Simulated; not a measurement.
## EuAl2Ga2

**What was measured.** From “Charge density wave behavior and order-disorder in the antiferromagnetic metallic series Eu(Ga1-xAlx)4”, 2018, arxiv:1804.02076, for a bulk crystal of EuAl2Ga2 at 90 K: lattice constant a 4.3301 ± 0.0007 Å; lattice constant c 10.9253 ± 0.0017 Å.

Method: PBE, scalar-relativistic; collinear spin; PAW, 420 eV, Γ-centred 10×10×10 mesh, 0.05 eV Gaussian smearing. The datasets are the program's generated set soft_2.

```
Al Eu Ga
1.0
    -2.14656    2.14656    5.51446
     2.14656   -2.14656    5.51446
     2.14656    2.14656   -5.51446
Al Eu Ga
2 1 2
Direct
  0.75000 0.25000 0.50000
  0.25000 0.75000 0.50000
  0.00000 0.00000 0.00000
  0.61358 0.61358 0.00000
  0.38642 0.38642 0.00000
```

The chain of runs began from a structure of the Materials Project database, expanded in volume; all values here are this work's own. Such entries can be computed or ordered models and not known phases.

Magnetic state: ferromagnetic, site spin moments Eu 6.78 μB.

The cell above was scaled in volume, and shape and atoms were relaxed at each volume within its symmetry. Energies are counted from the cell above.

Cell and atoms are those of this level's equilibrium.

```tsv
V (Å³/atom)	ΔE (meV/atom)	P from the stress (GPa)
19.209	12.90	3.90
19.514	6.63	2.72
19.921	1.60	1.29
20.327	0.00	0.01
20.734	1.46	-1.13
21.140	5.61	-2.13
21.750	16.19	-3.41
22.360	31.21	-4.49
```

**Question.** Do the energies and the pressures agree? Compare −ΔE/ΔV between neighbouring points (1 meV/Å³ = 0.1602 GPa) with the mean of their pressures.

**Answer.** 
```tsv
interval (Å³/atom)	−ΔE/ΔV (GPa)	mean P (GPa)
19.21 to 19.51	3.3	3.3
19.51 to 19.92	2.0	2.0
19.92 to 20.33	0.6	0.6
20.33 to 20.73	-0.6	-0.6
20.73 to 21.14	-1.6	-1.6
21.14 to 21.75	-2.8	-2.8
21.75 to 22.36	-3.9	-3.9
```
They differ by 0.02 GPa at most.

**Question.** What do the two routes give for V0, B0 and B0′?

**Answer.** A third-order Birch–Murnaghan fit of the energies: V0 = 20.33 Å³/atom, B0 = 60 GPa, B0′ = 5.1. A polynomial of P in ln V, with B = −dP/d ln V at P = 0: V0 = 20.33 Å³/atom, B0 = 60 GPa, B0′ = 5.0.

B0·V0 = 59.8 GPa × 20.33 Å³ = 7.59 eV/atom sets the scale: near the minimum ΔE ≈ ½ B0 V0 x², with x = V/V0 − 1, and a pressure of 0.6 GPa squeezes the volume by about 1 %. At the ends of the curve: x = −5.5 % predicts 11.5 meV/atom and the run gives 12.9; x = +10.0 % predicts 37.9 meV/atom and the run gives 31.2. The curve is steeper than the parabola on the compressed side and flatter on the expanded side: the bulk modulus rises with pressure.

**Against experiment.** A measured lattice constant a of EuAl2Ga2 is 4.3301 Å (90 K; “Charge density wave behavior and order-disorder in the antiferromagnetic metallic series Eu(Ga1-xAlx)4”, 2018, arxiv:1804.02076); the calculated 4.293 Å misses it by -0.9 %. Measured lattice constant c of EuAl2Ga2: 10.9253 Å (90 K; “Charge density wave behavior and order-disorder in the antiferromagnetic metallic series Eu(Ga1-xAlx)4”, 2018, arxiv:1804.02076). This calculation gives 11.029 Å (+0.9 %). The calculation is for a static lattice, without zero-point motion or thermal expansion.

Without a U the 4f levels of Eu lie too near the Fermi level, so their share of the states there, and what hangs on it, is overstated. These numbers lack spin–orbit coupling. The run wasn't fully tested for a lower electronic state. Site moments are of spin, integrated over atomic spheres.

The matching energy and stress routes show that the equation of state is numerically consistent, but not that the functional describes the bonding correctly. A bulk modulus of 60 GPa fits a covalent-metallic Al–Ga framework holding large, compressible Eu ions. Stiffening under pressure is the usual anharmonicity: overlap repulsion grows quickly on compression, while bonding weakens on expansion.

The small lattice errors have opposite signs, so the cell is too elongated along c. Because a enters the volume squared, the volume still falls slightly below experiment, whereas PBE more often overestimates it in such metals. Spurious 4f participation in bonding is a possible cause, though the imposed ferromagnetic order may also contribute, as the real compound is antiferromagnetic.

The Eu moment of 6.78 μB points to a nearly half-filled 4f shell, hence essentially divalent Eu, at equilibrium. Without moments at the other volumes, the smooth curve can't establish that this valence persists under compression.

Timing: 8 of the runs behind this (inputs of 5 atoms) took 24 to 43 s of wall time each (median 32 s), on 4 threads of Intel Xeon 6975P-C (Granite Rapids). Launch command: `dft run input.yaml --threads 4 --pin off --max-ram 7168MiB --backend cpu --events-out ev --progress --plain --runs-dir out`. The hosts were shared, and the program was a development build.
